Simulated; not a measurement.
# Straining HfS3

The calculation used DFT PBEsol, scalar-relativistic, plane waves, PAW. Run with 420 eV cutoff, 6×8×4 k-mesh, Gaussian smearing of 0.02 eV, no spin polarisation.

Reference structure (relaxed):

```yaml
crystal:
  lattice:
    - [5.03897, 0.00000, 0.00000]
    - [0.00000, 3.56800, 0.00000]
    - [-1.12036, 0.00000, 9.00992]
  atoms:
    - { symbol: Hf, position: [0.28388, 0.75000, 0.65263] }
    - { symbol: Hf, position: [0.71612, 0.25000, 0.34737] }
    - { symbol: S, position: [0.88567, 0.75000, 0.17656] }
    - { symbol: S, position: [0.11433, 0.25000, 0.82344] }
    - { symbol: S, position: [0.23816, 0.25000, 0.44667] }
    - { symbol: S, position: [0.76184, 0.75000, 0.55333] }
    - { symbol: S, position: [0.52946, 0.25000, 0.82375] }
    - { symbol: S, position: [0.47054, 0.75000, 0.17625] }
```

Deformation: biaxial strain in the a-b plane, with the length and tilt of c and the atoms relaxed, all within the symmetry that the strain leaves. Energies are extrapolated to zero smearing. Gaps are Kohn–Sham gaps over the whole zone.

Spin-orbit coupling is left out, which matters for the bands and energies of heavy elements.

| strain (%) | ΔE (meV/atom) | a (Å) | b (Å) | c (Å) | gap (eV) |
| --- | --- | --- | --- | --- | --- |
| -4.0 | 34.0 | 4.837 | 3.425 | 9.244 | 0.26 |
| -2.0 | 8.0 | 4.938 | 3.497 | 9.165 | 0.59 |
| +0.0 | 0.0 | 5.039 | 3.568 | 9.079 | 0.89 |
| +2.0 | 7.3 | 5.140 | 3.639 | 8.989 | 1.09 |
| +4.0 | 27.6 | 5.241 | 3.711 | 8.890 | 1.16 |

Question: What stiffness (1/V) d²E/dε² at zero strain does a cubic fit over all points give?

Answer: A cubic fit gives (1/V) d²E/dε² = 305 GPa at zero strain (twice the biaxial modulus).

Question: How does the free axis c answer a small strain?

Answer: Between the innermost points its strain is -0.48 times the applied one.

Question: How fast does the gap move with strain on either side?

Answer: 146 meV per percent on the compressed side and 100 meV per percent on the stretched side; it is indirect at -2.0 %, indirect at zero and indirect at +2.0 %.

Cost: 5 runs of about 4.3 core-minutes in all, on AMD EPYC 9R45 (Zen 5) (shared hosts).